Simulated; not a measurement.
**Calculated ¹⁴N nuclear quadrupole resonance for Y2CN2O2**

Cell: a Materials Project structure (computed, not necessarily an observed phase), taken as it stands.

Space group P6_3/mmc (No. 194); a = 3.6981, c = 16.3378 Å, γ = 120.00°.

```
site  Wyckoff  site symmetry       x       y       z
   Y       4f            3m.  0.6667  0.3333  0.4113
   C       2b           -6m2  0.0000  0.0000  0.2500
   N       4e            3m.  0.0000  0.0000  0.6749
   O       4f            3m.  0.6667  0.3333  0.9483
```

One atom of each set is listed.

Computed with an electronic-structure code: DFT, r2SCAN, plane waves and PAW, scalar-relativistic, 500 eV cutoff, Γ-centred 7×7×2 k-points, Fermi–Dirac smearing 0.02 eV.

¹⁴N: I = 1, Q = 20.44 mb (year-2017 value). Static lattice, zero field.

**Question.** The simulated lines lie at 0.567 MHz. What are |C_Q|, η and |V_zz| at N?

**Answer.** For I = 1 the lines are ν± = (3/4)|C_Q|(1 ± η/3) and ν₀ = |C_Q|η/2. Here |C_Q| = 0.756 MHz, η = 0.00 and |V_zz| = 1.53 × 10²¹ V/m². The calculation gives V_zz positive; the lines don't show the sign. The site has 1 C at 1.23 Å; also 3 Y at 2.56 Å.

An axis of threefold or higher order runs through N, so V_zz lies along it and η is zero.

The run behind this (14 atoms in its input) took 35 s on one thread of Arm Neoverse V1. Command: `dft run input.yaml --threads 1 --pin off --max-ram 2560MiB --backend cpu --events-out ev --progress --plain --runs-dir out`. The host was shared with other jobs. The program was a development build.
